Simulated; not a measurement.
Runs of the program on MoS2. The structure is trigonal, space group P-3m1 (No. 164). The conventional cell has a = 3.227 Å, b = 3.227 Å, c = 6.312 Å, α = 90.00°, β = 90.00°, γ = 120.00°. Mo (site symmetry -3m) is surrounded by 6 S at 2.42 Å. S (site symmetry 3m) has 3 Mo at 2.42 Å as nearest neighbours. Measurements of this composition are mostly on another form, of space group No. 194.

| task | level | cell | k mesh | cutoff (eV) | smearing | basis error allowed | mesh quality | gap on the mesh (eV) | pressure (GPa) | V0 of scaled cells (Å³/atom) | B0 (GPa) | largest force (eV/Å) |
| --- | --- | --- | --- | --- | --- | --- | --- | --- | --- | --- | --- | --- |
| equation of state | LDA | as given | 9 × 9 × 4 | - | fermi-dirac 0.05 eV | 0.002 eV/atom | not flagged | - | - | 18.17 | 150 | - |
| equation of state | PBEsol | as given | 9 × 9 × 4 | - | fermi-dirac 0.05 eV | 0.002 eV/atom | not flagged | - | - | 18.50 | 142 | - |
| equation of state | r2SCAN | as given | 9 × 9 × 4 | - | fermi-dirac 0.05 eV | 0.002 eV/atom | not flagged | - | - | 18.98 | (a) | - |
| single point | PBE | as given | 9 × 9 × 4 | 238 | gaussian 0.017 eV | 0.002 eV/atom | not flagged | none | 1.1 | - | - | 0.30 |
| single point | PBE | as given | 5 × 5 × 2 | 219 | fermi-dirac 0.02 eV | 0.004 eV/atom | coarse | none | (b) | - | - | 0.11 |
| relaxation of cell and atoms | PBEsol | relaxed | 9 × 9 × 4 | - | fermi-dirac 0.05 eV | 0.002 eV/atom | not flagged | - | 0.0 | - | - | - |

Alike in all rows: potentials or basis all-electron LAPW, scalar-relativistic; no spin polarisation.

**Question.** Fill in the values left out.

**Answer.** (a) 137; (b) 1.2.

Caveats: some runs use coarse meshes; this functional lacks dispersion, which binds the layers, so the pressure and a relaxed spacing across them are unreliable (some runs); the cell was scaled at fixed shape and fractional positions, which overstates the stiffness of a crystal with free parameters, most of all of layers and chains (some runs); the k mesh is thin for a metal, which can move the energy by tens of meV per atom (some runs).

A k mesh can miss the band edges, and the runs leave out spin-orbit coupling on Mo.

A gap of «none» marks a metal or a gap under the smearing width.

The runs don't all hold the same shells in valence.

Wall times with 3 atoms in the input: PBE single point (2 runs), 2.6 to 9.8 s each; PBEsol cell relaxation, 48 s; LDA equation of state, 55 s; PBEsol equation of state, 64 s; r2SCAN equation of state, 71 s. They ran on 2 threads of Arm Neoverse V1 or Arm Neoverse V2. Each time covers all that its run computed. The hosts were shared with other jobs. The program was a development build.
